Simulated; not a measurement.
Crystal: GaCuSe2.

```
Se Ga Cu
1.0
    -2.80955    2.80955    5.51300
     2.80955   -2.80955    5.51300
     2.80955    2.80955   -5.51300
Se Ga Cu
4 2 2
Direct
  0.12562 0.62500 0.00062
  0.87500 0.87438 0.49938
  0.62438 0.12500 0.99938
  0.37500 0.37562 0.50062
  0.25000 0.75000 0.50000
  0.50000 0.50000 0.00000
  0.75000 0.25000 0.50000
  0.00000 0.00000 0.00000
```

Base run:

- Program: an electronic-structure code
- Functional: r2SCAN
- Potentials or basis: all-electron LAPW, scalar-relativistic
- Cutoff: 297 eV (chosen from the basis error)
- Basis error allowed: 0.002 eV/atom
- k mesh: 7 × 7 × 7
- Occupations: fermi-dirac, width 0.05 eV
- Spin: no spin polarisation

Its results: pressure 0.4 GPa; largest force 0.235 eV/Å.

After a change of settings the same cell gave: pressure -2.9 GPa; largest force 0.450 eV/Å. Which change was it?
A. functional from r2SCAN to PBE
B. functional from r2SCAN to PBEsol
C. functional from r2SCAN to LDA

C.

Caveats: the run has no spin polarisation (some runs).

Timing: 4 timed runs behind this (inputs of 8 atoms) took 79 to 99 s of wall time each, on 4 threads of Intel Xeon 6975P-C (Granite Rapids). The hosts were shared with other jobs. The program was a development build.
